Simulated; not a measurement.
## NiTe₂: strain energy, fitted

NiTe₂, P-3m1, a = 3.841 Å, c = 5.117 Å. The structure is a COD entry; whether it is the stable form wasn't checked. The program: PBE+D3(BJ), PAW, 420 eV, Γ-centred 12×12×8 mesh on 3 atoms, Gaussian smearing 0.10 eV; no spin polarisation. Series: strain along c alone, the other axes held, atoms relaxed; x is the strain in per cent. y is the free energy over the unstrained cell, V0 = 21.790 Å³/atom.

| x (%) | y (meV/atom) |
| --- | --- |
| -4.5 | ? |
| -3.0 | 5.71 |
| -1.5 | 1.34 |
| 0.0 | 0.00 |
| 1.5 | 1.17 |
| 3.0 | 4.42 |
| 4.5 | 9.42 |

Fit y = c2 x² + c3 x³ to the other rows, turn c2 into a modulus, and predict the missing energy.

Least squares on the rows shown. y = 0.5652 x² − 0.02248 x³. In eV per unit strain² c2 is 5.652; this is C33 with relaxed ions (E = ½ C33 V0 ε²): 2 × 5.652 × 160.2 / (21.790) = 83 GPa. At x = -4.5 the fit asked for gives 13.49 meV/atom. The run gave 13.63 meV/atom, so the fit is 0.14 meV/atom too low, a small miss on the scale of the series.

Spin polarisation was left out, and a magnetic state may lie lower.

Wall time of the runs with 3 atoms in the input, where recorded: PBE+D3(BJ) single point, 10 s; PBE+D3(BJ) relaxation (6 runs), 28 to 37 s each. They ran on one thread (processor not recorded). The times give a sense of scale, and aren't a controlled comparison. The program was a development build.
